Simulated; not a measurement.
Input of a run:

The input input.yaml:

```yaml
crystal:
  lattice:
    - [4.1521, 0.0, 0.0]
    - [-2.07605, 3.5958240791, 0.0]
    - [0.0, 0.0, 5.6719]
  atoms:
    - { symbol: Te, position: [0.6666666667, 0.3333333333, 0.75] }
    - { symbol: Te, position: [0.3333333333, 0.6666666667, 0.25] }
    - { symbol: Pd, position: [0.0, 0.0, 0.5] }
    - { symbol: Pd, position: [0.0, 0.0, 0.0] }
hamiltonian:
  xc: pbe
  pseudopotentials: { kind: paw }
kpoints:
  mp_grid: { grid: [7, 7, 5] }
scf:
  occupations: { method: gaussian, width: 0.025 }
output:
  forces: true
  stress: true
  eigenvalues: true
  write_density: true
  write_potential: true
  elf: true
  volumetric_format: npy
```

Potentials or basis: built-in PAW.

The run is started by

```console
$ dft run input.yaml --threads 2 --pin off --max-ram 5632MiB --backend cpu --events-out ev --progress --plain --runs-dir out
```

(1) What does it give for the band gap on the k mesh?

(2) Estimate the pressure.

Answers

(1) none (metal or under the smearing width).

(2) 4.7 GPa.

Time and hardware: a run of the PBE single point behind this (4 atoms in its input) needed 2.6 s of wall time on 2 threads of Arm Neoverse V2, with a peak memory of 0.38 GiB. The host was shared, and the program was a development build.
